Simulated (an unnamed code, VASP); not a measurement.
## HfO2 in VASP and in the unnamed code

File INCAR:

```
PREC = Accurate
ENCUT = 520
EDIFF = 1E-7
ISMEAR = 0
SIGMA = 0.05
LREAL = F
LASPH = T
NELM = 60
ALGO = Normal
ISIF = 2
LWAVE = F
LCHARG = F
GGA = PE
NBANDS = 18
```

File KPOINTS:

```
Automatic mesh
0
Gamma
  8 8 8
```

Contents of POSCAR:

```
HfO2
1.0
    0.0000000000      2.5575000000      2.5575000000
    2.5575000000      0.0000000000      2.5575000000
    2.5575000000      2.5575000000      0.0000000000
Hf O
1 2
Direct
    0.0000000000      0.0000000000     -0.2346041056
    0.2500000000      0.2500000000      0.2500000000
    0.7500000000      0.7500000000      0.7500000000
```

Input for the unnamed code:

```yaml
crystal:
  lattice:
    - [0.0, 2.5575, 2.5575]
    - [2.5575, 0.0, 2.5575]
    - [2.5575, 2.5575, 0.0]
  atoms:
    - { symbol: Hf, position: [0.0, 0.0, -0.2346041056] }
    - { symbol: O, position: [0.25, 0.25, 0.25] }
    - { symbol: O, position: [0.75, 0.75, 0.75] }
basis:
  ecutwfc: 420
kpoints:
  mp_grid: { grid: [8, 8, 8] }
hamiltonian:
  xc: pbe
scf:
  occupations: { method: gaussian, width: 0.05 }
output:
  forces: true
  stress: true
  eigenvalues: true
```

Alike in both runs: task single point; functional PBE; k mesh 8 × 8 × 8; occupations gaussian, width 0.05 eV; no spin polarisation.

|  | VASP | unnamed code |
| --- | --- | --- |
| version | VASP 6.6.1 | unnamed code |
| potentials or method | VASP PAW PBE potentials, release 64 (Hf_pv, O) | scalar-relativistic, plane waves, PAW |
| plane-wave cutoff (eV) | 520 | 420 |
| valence electrons in the cell | 22 | 38 |

|  | VASP | unnamed code | unnamed code less VASP |
| --- | --- | --- | --- |
| gap on the k mesh at the Fermi level (eV) | 3.12 | 3.06 | -0.059 |
| least direct gap on the mesh (eV) | 3.12 | 3.06 | -0.059 |
| rms of the force components (eV/Å) | 11.937 | 11.392 | -0.5446 |

Atom by atom the forces differ by 0.545 eV/Å (rms over components). The two sets of potentials don't hold the same shells in valence.

Caveats: spin-orbit coupling is left out, which moves the levels of the heavy elements; forces of over 1 eV/Å show positions far from the minimum, so gaps and moduli don't describe the material at rest. A k mesh can miss the band edges.
